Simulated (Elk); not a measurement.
**TbBi: Kohn–Sham core eigenvalues**

```
Tb Bi
1.0
     0.00000    3.14000    3.14000
     3.14000    0.00000    3.14000
     3.14000    3.14000    0.00000
Tb Bi
1 1
Direct
  0.00000 0.00000 0.00000
  0.50000 0.50000 0.50000
```

Atom numbers follow the list: Tb1, Bi2.

The cell comes from COD entry 9008734, which wasn't checked; take it as a given geometry.

Semilocal functionals without a Hubbard term describe localised f shells poorly; where the shell is localised, the real material differs.

Runs of this kind can end on a higher state of the open shell or of the magnetic order, so this needn't be the ground state of the method.

The calculation used DFT, PBE, all-electron APW+lo, Dirac cores, scalar-relativistic bands in Elk 11.2.3 with local patches.

Settings: a Γ-centred 9×9×9 k mesh, Fermi–Dirac smearing of 0.0816 eV, R·Kmax = 8 on the mean sphere radius, lmax = 10, spin-polarised from start moments Tb1 up, ending with a cell moment of 5.90 μB; no run of a second program bears this one out, and levels, gaps and moments can depend on Elk's basis and start.

Levels are Kohn–Sham eigenvalues in eV below the Fermi level. Cores are solved by the Dirac equation on point nuclei, without Breit or QED terms; the bands are scalar-relativistic. These are initial-state values: measured binding energies are usually larger (except deep s levels of the heaviest atoms), while splittings and shifts carry over better.

Tb1 (sphere radius 2.74 bohr, 62.95 e inside): 1s 51805.8, 2s 8583.2, 2p1/2 8155.8, 2p3/2 7409.2, 3s 1904.13, 3p1/2 1718.48, 3p3/2 1564.35, 3d3/2 1244.84, 3d5/2 1211.22, 4s 377.09, 4p1/2 304.33, 4p3/2 269.92, 4d3/2 150.14, 4d5/2 143.91

(1) List the core levels of Bi2.

(2) What are the spin–orbit splittings of the core shells of Tb1?

Results:

(1) 1s 90517.6, 2s 16244.2, 2p1/2 15604.4, 2p3/2 13284.2, 3s 3916.5, 3p1/2 3628.0, 3p3/2 3108.5, 3d3/2 2637.0, 3d5/2 2526.8, 4s 894.77, 4p1/2 769.40, 4p3/2 641.37, 4d3/2 437.81, 4d5/2 413.92, 4f5/2 149.79, 4f7/2 144.30, 5s 151.95, 5p1/2 108.53, 5p3/2 83.88.

(2) 2p 746.6 eV, 3p 154.1 eV, 3d 33.6 eV, 4p 34.4 eV, 4d 6.2 eV.

The Elk run behind this (2 atoms in its input) needed 4.6 min of wall time on one thread of Arm Neoverse V1. Launch command: `OMP_NUM_THREADS=1 elk`. The host was shared with other jobs.
